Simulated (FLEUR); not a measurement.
# TiPd (Pm-3m) in FLEUR: notebook

The runs below take TiPd through band structure, equation of state, with LDA.

All numbers are computed with FLEUR MaX-R8.1 (later development tree); they aren't measurements. Logs are shortened: lines on timing, memory, paths and dates and some standing lists are left out, and cuts for length are marked.

## (1) The crystal as given

Symmetry: Pm-3m, No. 221, cubic system. The conventional cell has a = 3.180 Å, b = 3.180 Å, c = 3.180 Å, α = 90.00°, β = 90.00°, γ = 90.00°. Around Pd (site symmetry m-3m) lie 8 Ti at 2.75 Å. Ti (site symmetry m-3m) has 8 Pd at 2.75 Å as nearest neighbours.

## (2) Band structure, LDA

File inp.xml:

```xml
<?xml version="1.0" encoding="UTF-8" standalone="no"?>
<fleurInput fleurInputVersion="0.39">
   <comment>
      TiPd                                                                                                
   </comment>
   <calculationSetup>
      <cutoffs Kmax="4.43" Gmax="13.7" GmaxXC="13.7" numbands="0"/>
      <scfLoop itmax="60" minDistance="0.00001" maxIterBroyd="15" imix="Anderson" alpha="0.05" precondParam="0.0" spinf="2.0" sdNocoIR="T"/>
      <coreElectrons ctail="T" frcor="F" kcrel="0" coretail_lmax="0"/>
      <xcFunctional name="vwn" relativisticCorrections="F"/>
      <magnetism jspins="1"/>
      <soc l_soc="F" theta="0.0" phi="0.0" spav="F"/>
      <expertModes spex="0" secvar="F"/>
      <geometryOptimization l_f="F" forcealpha="1.0" forcemix="BFGS" epsdisp="0.00001" epsforce="0.00001"/>
      <ldaU l_linMix="F" mixParam="0.05" spinf="1.0"/>
   </calculationSetup>
   <cell>
      <bzIntegration valenceElectrons="30.0" mode="hist" fermiSmearingEnergy="0.00183747">
         <kPointListSelection listName="default-1"/>
         <!-- k-points included here -->
         <xi:include xmlns:xi="http://www.w3.org/2001/XInclude" href="kpts.xml"> </xi:include>
      </bzIntegration>
      <!-- symmetry operations included here -->
      <xi:include xmlns:xi="http://www.w3.org/2001/XInclude" href="sym.xml"> </xi:include>
      <bulkLattice scale="1.0">
         <bravaisMatrix>
[... 34 lines left out ...]
         <lo type="SCLO" l="0" n="3" eDeriv="0"/>
         <lo type="SCLO" l="1" n="3" eDeriv="0"/>
         <lo type="SCLO" l="1" n="3" eDeriv="1"/>
         <lo type="SCLO" l="2" n="3" eDeriv="2"/>
         <lo type="SCLO" l="3" n="4" eDeriv="2"/>
      </species>
   </atomSpecies>
   <atomGroups>
      <atomGroup species="Palladium (Pd)">
         <relPos label="                   1">.0000000000 .0000000000 .0000000000</relPos>
         <force calculate="T" relaxXYZ="TTT"/>
      </atomGroup>
      <atomGroup species="Titanium (Ti)">
         <relPos label="                   2">1.000/2.000 1.000/2.000 1.000/2.000</relPos>
         <force calculate="T" relaxXYZ="TTT"/>
      </atomGroup>
   </atomGroups>
   <output dos="F" band="F" slice="F">
      <checks vchk="F" cdinf="F"/>
      <bandDOS minEnergy="-.5*Htr" maxEnergy="0.5*Htr" sigma="0.015" storeEVData="T"/>
      <vacuumDOS vacdos="F" integ="F" star="F" nstars="0" locx1="0.0" locy1="0.0" locx2="0.0" locy2="0.0" nstm="0" tworkf="0.0"/>
      <unfoldingBand unfoldBand="F" supercellX="1" supercellY="1" supercellZ="1"/>
      <plotting iplot="0" polar="F">
         <plot TwoD="T" vec1="  1.0  0.0  0.0" vec2="  0.0  1.0  0.0" vec3="  0.0  0.0  1.0" zero="  0.0  0.0  0.0" file="plot"/>
      </plotting>
      <chargeDensitySlicing numkpt="0" minEigenval="0.0" maxEigenval="0.0" nnne="0" pallst="F"/>
      <specialOutput eonly="F"/>
      <moessbauerParams electricFieldGradient="T" isomerShift="T" coreHyperfine="T" valenceHyperfine="T"/>
      <magneticCircularDichroism mcd="F" energyLo="-10.0" energyUp="0.0"/>
   </output>
  <!-- We include the file relax.xml here to enable relaxations (see documentation) -->
  <xi:include xmlns:xi="http://www.w3.org/2001/XInclude" href="relax.xml"> <xi:fallback/> </xi:include>
</fleurInput>
```

File crystal.txt:

```
TiPd
&input cartesian=F /
3.1800000000  0.0000000000  0.0000000000
0.0000000000  3.1800000000  0.0000000000
0.0000000000  0.0000000000  3.1800000000
1.8897261246
1.0 1.0 1.0

2
46 0.0000000000  0.0000000000  0.0000000000
22 0.5000000000  0.5000000000  0.5000000000

&kpt div1=8 div2=8 div3=8 gamma=T /
```

File inp.xml (bands):

```
<?xml version="1.0" encoding="UTF-8" standalone="no"?>
<fleurInput fleurInputVersion="0.39">
   <comment>
      TiPd                                                                                                
   </comment>
   <calculationSetup>
      <cutoffs Kmax="4.43" Gmax="13.7" GmaxXC="13.7" numbands="0"/>
      <scfLoop itmax="60" minDistance="0.00001" maxIterBroyd="15" imix="Anderson" alpha="0.05" precondParam="0.0" spinf="2.0" sdNocoIR="T"/>
      <coreElectrons ctail="T" frcor="F" kcrel="0" coretail_lmax="0"/>
      <xcFunctional name="vwn" relativisticCorrections="F"/>
      <magnetism jspins="1"/>
      <soc l_soc="F" theta="0.0" phi="0.0" spav="F"/>
      <expertModes spex="0" secvar="F"/>
      <geometryOptimization l_f="F" forcealpha="1.0" forcemix="BFGS" epsdisp="0.00001" epsforce="0.00001"/>
      <ldaU l_linMix="F" mixParam="0.05" spinf="1.0"/>
   </calculationSetup>
   <cell>
      <bzIntegration valenceElectrons="30.0" mode="hist" fermiSmearingEnergy="0.00183747">
         <kPointListSelection listName="path-1"/>
         <!-- k-points included here -->
         <xi:include xmlns:xi="http://www.w3.org/2001/XInclude" href="kpts.xml"> </xi:include>
      </bzIntegration>
      <!-- symmetry operations included here -->
      <xi:include xmlns:xi="http://www.w3.org/2001/XInclude" href="sym.xml"> </xi:include>
      <bulkLattice scale="1.0">
         <bravaisMatrix>
[... 33 lines left out ...]
         <energyParameters s="4" p="4" d="3" f="4"/>
         <lo type="SCLO" l="0" n="3" eDeriv="0"/>
         <lo type="SCLO" l="1" n="3" eDeriv="0"/>
         <lo type="SCLO" l="1" n="3" eDeriv="1"/>
         <lo type="SCLO" l="2" n="3" eDeriv="2"/>
         <lo type="SCLO" l="3" n="4" eDeriv="2"/>
      </species>
   </atomSpecies>
   <atomGroups>
      <atomGroup species="Palladium (Pd)">
         <relPos label="                   1">.0000000000 .0000000000 .0000000000</relPos>
         <force calculate="T" relaxXYZ="TTT"/>
      </atomGroup>
      <atomGroup species="Titanium (Ti)">
         <relPos label="                   2">1.000/2.000 1.000/2.000 1.000/2.000</relPos>
         <force calculate="T" relaxXYZ="TTT"/>
      </atomGroup>
   </atomGroups>
   <output dos="F" band="T" slice="F">
      <checks vchk="F" cdinf="F"/>
      <bandDOS minEnergy="-.5*Htr" maxEnergy="0.5*Htr" sigma="0.015" storeEVData="T"/>
      <vacuumDOS vacdos="F" integ="F" star="F" nstars="0" locx1="0.0" locy1="0.0" locx2="0.0" locy2="0.0" nstm="0" tworkf="0.0"/>
      <unfoldingBand unfoldBand="F" supercellX="1" supercellY="1" supercellZ="1"/>
      <plotting iplot="0" polar="F">
         <plot TwoD="T" vec1="  1.0  0.0  0.0" vec2="  0.0  1.0  0.0" vec3="  0.0  0.0  1.0" zero="  0.0  0.0  0.0" file="plot"/>
      </plotting>
      <chargeDensitySlicing numkpt="0" minEigenval="0.0" maxEigenval="0.0" nnne="0" pallst="F"/>
      <specialOutput eonly="F"/>
      <moessbauerParams electricFieldGradient="T" isomerShift="T" coreHyperfine="T" valenceHyperfine="T"/>
      <magneticCircularDichroism mcd="F" energyLo="-10.0" energyUp="0.0"/>
   </output>
  <!-- We include the file relax.xml here to enable relaxations (see documentation) -->
  <xi:include xmlns:xi="http://www.w3.org/2001/XInclude" href="relax.xml"> <xi:fallback/> </xi:include>
</fleurInput>
```

Potentials or basis: all-electron, FLAPW.

On the command line:

```console
inpgen -f crystal.txt -profile fastHighL
# inp.xml edited to the form shown
fleur_MPI
fleur_MPI   # second run, on inp.xml (bands)
```

The log of the run:

```text
Welcome to FLEUR        (www.flapw.de)
      MaX-Release 8.1          (www.max-centre.eu)

 ========== k-point set info ==========
 Selected k-point list: default-1
 k-point list type: mesh
 8 x 8 x 8
 Number of k points: 35

 ------------Calculation Setup---------------------------
 Number of MPI-tasks      :            1
 Number of PE/node        :            1
 Number of OMP-threads    :            1
 Most efficient MPI parallelization for:
           1           5           7          35
 Additional eigenvalue parallelization possible
 Number of basis functions:          398
 Approximate size of matrices (H+S) per k-point:         0.002 GB
 --------------------------------------------------------
 Iteration:     1   Distance:      16.23925556 me/bohr^3
 Iteration:     2   Distance:      12.24750566 me/bohr^3
 Iteration:     3   Distance:       6.48537384 me/bohr^3
 Iteration:     4   Distance:       3.73650680 me/bohr^3
 Iteration:     5   Distance:       5.98854457 me/bohr^3
 Iteration:     6   Distance:       2.84814880 me/bohr^3
 Iteration:     7   Distance:       0.55409363 me/bohr^3
 Iteration:     8   Distance:       0.61483236 me/bohr^3
 Iteration:     9   Distance:       0.13965065 me/bohr^3
 Iteration:    10   Distance:       0.03012608 me/bohr^3
 Iteration:    11   Distance:       0.04538942 me/bohr^3
 Iteration:    12   Distance:       0.00704953 me/bohr^3
 Iteration:    13   Distance:       0.00212383 me/bohr^3
 Iteration:    14   Distance:       0.00022844 me/bohr^3
 Iteration:    15   Distance:       0.00007311 me/bohr^3
 Iteration:    16   Distance:       0.00006364 me/bohr^3
 Iteration:    17   Distance:       0.00001999 me/bohr^3
 Iteration:    18   Distance:       0.00000499 me/bohr^3

 ********************************************************************
 Run finished successfully
 Stop message:
   all done
 ********************************************************************
```

Wall time 38 s (1 thread of Arm Neoverse V2, shared host); peak memory 0.05 GiB.

What came out:

```
Free energy                                           : -160394.9961 eV
Band gap along the path                               : none (metal or under the smearing width)
Valence electrons inside the program's atomic spheres : Pd 17.30; Ti 9.88 (radii Pd 2.61, Ti 2.21 bohr)
```

Levels at the corners of the path, in eV from the Fermi level:
| point | band 13 | band 14 | band 15 | band 16 | band 17 | band 18 |
| --- | --- | --- | --- | --- | --- | --- |
| Γ | -2.96 | -2.96 | 0.47 | 0.47 | 2.13 | 2.13 |
| X | -3.26 | -2.57 | -0.83 | -0.53 | 0.38 | 0.38 |
| M | -1.87 | -0.71 | 0.55 | 0.55 | 0.88 | 2.18 |
| Γ | -2.96 | -2.96 | 0.47 | 0.47 | 2.13 | 2.13 |
| R | -1.83 | -1.65 | -1.65 | -1.65 | 2.31 | 2.31 |
| X | -3.26 | -2.57 | -0.83 | -0.53 | 0.38 | 0.38 |
| M | -1.87 | -0.71 | 0.55 | 0.55 | 0.88 | 2.18 |
| R | -1.83 | -1.65 | -1.65 | -1.65 | 2.31 | 2.31 |

Core levels (eV from the Fermi level):
| atom | levels |
| --- | --- |
| 1 Pd | 1s1/2 -24122.0, 2s1/2 -3521.9, 2p1/2 -3268.8, 2p3/2 -3109.7, 3s1/2 -634.3, 3p1/2 -534.4, 3p3/2 -506.6, 3d3/2 -328.9, 3d5/2 -323.3 |
| 2 Ti | 1s1/2 -4850.0, 2s1/2 -530.2, 2p1/2 -442.6, 2p3/2 -436.8 |

## (3) Equation of state, LDA, 15.11 Å³/atom (volume scaled by 0.94)

Changes to inp.xml since step 2:

```diff
@@ -6,3 +6,3 @@
    <calculationSetup>
-      <cutoffs Kmax="4.43" Gmax="13.7" GmaxXC="13.7" numbands="0"/>
+      <cutoffs Kmax="4.56" Gmax="14.1" GmaxXC="14.1" numbands="0"/>
       <scfLoop itmax="60" minDistance="0.00001" maxIterBroyd="15" imix="Anderson" alpha="0.05" precondParam="0.0" spinf="2.0" sdNocoIR="T"/>
@@ -24,3 +24,3 @@
       <xi:include xmlns:xi="http://www.w3.org/2001/XInclude" href="sym.xml"> </xi:include>
-      <bulkLattice scale="1.0">
+      <bulkLattice scale="0.9795861087">
          <bravaisMatrix>
@@ -34,3 +34,3 @@
       <species name="Palladium (Pd)" element="Pd" atomicNumber="46">
-         <mtSphere radius="2.61" gridPoints="863" logIncrement="0.015"/>
+         <mtSphere radius="2.53" gridPoints="863" logIncrement="0.015"/>
          <atomicCutoffs lmax="10" lnonsphr="10"/>
@@ -51,3 +51,3 @@
       <species name="Titanium (Ti)" element="Ti" atomicNumber="22">
-         <mtSphere radius="2.21" gridPoints="731" logIncrement="0.016"/>
+         <mtSphere radius="2.15" gridPoints="731" logIncrement="0.016"/>
          <atomicCutoffs lmax="9" lnonsphr="9"/>
```

Potentials or basis: all-electron, FLAPW.

On the command line:

```console
inpgen -f crystal.txt -profile fastHighL
# inp.xml edited to the form shown
fleur_MPI
```

It took 36 s on 1 thread of Arm Neoverse V2, shared host; peak memory 0.08 GiB.

The run converged. Its results:

| Property | Result |
| --- | --- |
| Free energy | -160395.0831 eV |
| Band gap on the k mesh | none (metal or under the smearing width) |
| Valence electrons inside the program's atomic spheres | Pd 17.14; Ti 9.82 (radii Pd 2.53, Ti 2.15 bohr) |

## (4) Equation of state, LDA, 15.44 Å³/atom (volume scaled by 0.96)

Changes to inp.xml since step 3:

```diff
@@ -24,3 +24,3 @@
       <xi:include xmlns:xi="http://www.w3.org/2001/XInclude" href="sym.xml"> </xi:include>
-      <bulkLattice scale="0.9795861087">
+      <bulkLattice scale="0.9864848297">
          <bravaisMatrix>
```

On the command line:

```console
inpgen -f crystal.txt -profile fastHighL
# inp.xml edited to the form shown
fleur_MPI
```

Wall time 39 s (1 thread of Arm Neoverse V2, shared host); peak memory 0.09 GiB.

It converged, with:

```
Free energy                                           : -160395.0670 eV
Band gap on the k mesh                                : none (metal or under the smearing width)
Valence electrons inside the program's atomic spheres : Pd 17.11; Ti 9.80 (radii Pd 2.53, Ti 2.15 bohr)
```

## (5) Equation of state, LDA, 16.08 Å³/atom

Changes to inp.xml since step 4:

```diff
@@ -24,3 +24,3 @@
       <xi:include xmlns:xi="http://www.w3.org/2001/XInclude" href="sym.xml"> </xi:include>
-      <bulkLattice scale="0.9864848297">
+      <bulkLattice scale="1.0000000000">
          <bravaisMatrix>
```

On the command line:

```console
inpgen -f crystal.txt -profile fastHighL
# inp.xml edited to the form shown
fleur_MPI
```

Wall time 41 s (1 thread of Arm Neoverse V2, shared host); peak memory 0.09 GiB.

It converged, with:

| Quantity | Value |
| --- | --- |
| Free energy | -160394.9965 eV |
| Band gap on the k mesh | none (metal or under the smearing width) |
| Valence electrons inside the program's atomic spheres | Pd 17.05; Ti 9.76 (radii Pd 2.53, Ti 2.15 bohr) |

## (6) Equation of state, LDA, 16.72 Å³/atom (volume scaled by 1.04)

Changes to inp.xml since step 5:

```diff
@@ -24,3 +24,3 @@
       <xi:include xmlns:xi="http://www.w3.org/2001/XInclude" href="sym.xml"> </xi:include>
-      <bulkLattice scale="1.0000000000">
+      <bulkLattice scale="1.0131594038">
          <bravaisMatrix>
```

Potentials or basis: all-electron, FLAPW.

On the command line:

```console
inpgen -f crystal.txt -profile fastHighL
# inp.xml edited to the form shown
fleur_MPI
```

Wall time 43 s (1 thread of Arm Neoverse V2, shared host); peak memory 0.09 GiB.

The run converged. Its results:

```yaml
Free_energy: -160394.8841 eV
Band_gap_on_the_k_mesh: none (metal or under the smearing width)
Valence_electrons_inside_the_program's_atomic_spheres: Pd 17.00; Ti 9.73 (radii Pd 2.53, Ti 2.15 bohr)
```

## (7) Equation of state, LDA, 17.04 Å³/atom (volume scaled by 1.06)

Changes to inp.xml since step 6:

```diff
@@ -24,3 +24,3 @@
       <xi:include xmlns:xi="http://www.w3.org/2001/XInclude" href="sym.xml"> </xi:include>
-      <bulkLattice scale="1.0131594038">
+      <bulkLattice scale="1.0196128224">
          <bravaisMatrix>
```

On the command line:

```console
inpgen -f crystal.txt -profile fastHighL
# inp.xml edited to the form shown
fleur_MPI
```

Wall time 42 s (1 thread of Arm Neoverse V2, shared host); peak memory 0.09 GiB.

The run converged. Its results:

| Quantity | Value |
| --- | --- |
| Free energy | -160394.8152 eV |
| Band gap on the k mesh | none (metal or under the smearing width) |
| Valence electrons inside the program's atomic spheres | Pd 16.98; Ti 9.71 (radii Pd 2.53, Ti 2.15 bohr) |

## (8) Equation of state, LDA

Potentials or basis: all-electron, FLAPW.

No new run: the results of the series are fitted here.

Results:

```
Equilibrium volume : 14.93 Å³/atom (rough: see the caveat)
Bulk modulus       : 186 GPa (rough)
```

Energy against volume, from the lowest point:
| volume (Å³/atom) | energy (meV/atom) |
| --- | --- |
| 15.114 | 0.00 |
| 15.436 | 8.05 |
| 16.079 | 43.30 |
| 16.722 | 99.49 |
| 17.043 | 133.94 |

Caveat: the minimum lies near or beyond the end of the volumes run.
